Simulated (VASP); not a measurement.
Input of a VASP 6.6.1 run:

Contents of INCAR:

```
PREC = Accurate
ENCUT = 600
EDIFF = 1E-6
ISMEAR = 0
SIGMA = 0.03
LREAL = False
LASPH = True
NELM = 80
ALGO = Normal
ISIF = 3
LWAVE = False
LCHARG = False
GGA = CA
IBRION = 2
NSW = 90
EDIFFG = -0.01
LATTICE_CONSTRAINTS = .TRUE. .TRUE. .FALSE.
```

The input KPOINTS:

```
Automatic mesh
0
Gamma
  9 9 1
```

POSCAR

```
GaSe
1.0
    3.7741805300      0.0000000000      0.0000000000
   -1.8870902700      3.2685362200      0.0000000000
    0.0000000000      0.0000000000     22.7448711600
Se Ga
2 2
Direct
    0.3333333300      0.6666666700      0.3956936000
    0.3333333300      0.6666666700      0.6043064000
    0.6666666700      0.3333333300      0.4464771900
    0.6666666700      0.3333333300      0.5535678800
```

Potentials or basis: VASP PAW LDA potentials, release 64 (Se, Ga_d).

Command:

```console
$ cat potpaw_LDA.64/Se/POTCAR potpaw_LDA.64/Ga_d/POTCAR > POTCAR
$ mpirun -np 1 vasp_std > vasp.out
```

Question: Estimate the relaxed cell.

Answer: a = 3.706 Å, b = 3.706 Å, c = 22.745 Å, α = 90.00°, β = 90.00°, γ = 120.00°.

Question: Estimate the space group after relaxing (to 0.05 Å).

Answer: P-6m2 (No. 187).

Step by step:
```csv
step,energy change (eV),largest force (eV/Å),pressure (GPa),volume (Å³)
1,0.0000,0.1635,-0.76,280.58
2,-0.0242,0.3361,0.13,270.15
3,-0.0256,0.2814,-0.03,272.05
4,-0.0298,0.0130,0.01,270.64
5,-0.0298,0.0009,0.00,270.60
```

Timing: the LDA cell relaxation behind this (4 atoms in its input) needed 2.9 min (wall time) on one MPI rank of AMD EPYC 9R45 (Zen 5). The host was shared with other jobs, which can slow a run.
